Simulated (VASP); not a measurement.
# Plane-wave cutoff (eV) for one kind of calculation, how far the need varies

VASP 6.6.1, band structure. Wanted: band energies at the path's corners within 0.006 eV; smallest gap over path and mesh within 0.003 eV.

Each entry is the loosest tested value from which on all tighter ones lie within half of the tolerance of the tightest run of that material's series.

| Material | Functional | Band energies at the path's corners: plane-wave cutoff (eV) | Smallest gap over path and mesh: plane-wave cutoff (eV) |
|---|---|---|---|
| MgTe (P6_3mc) | LDA | 200 | 230 |
| CsBr (Pm-3m) | r2SCAN | 250 | > 440 |
| BeSe (F-43m) | r2SCAN | 290 | 250 |
| BeSe (F-43m) | RPBE | 290 | 250 |
| BN (P6_3/mmc) | PBEsol | 460 | 460 |
| BN (F-43m) | RPBE | 520 | 460 |
| AlN (P6_3mc) | PBEsol | 520 | 460 |
| MnO (Fm-3m) | PBEsol+U | 520 | > 520 |

A ≤ means that even the loosest run tried was enough; a > means that the value before the tightest run was still off, so the need isn't settled.

Cost: 8 timed runs behind this (inputs of 2 to 4 atoms) needed 3.5 min to 2 h of wall time each (median 19 min), on one MPI rank of various AMD EPYC and Intel Xeon processors. The hosts were shared with other jobs, which can slow a run.
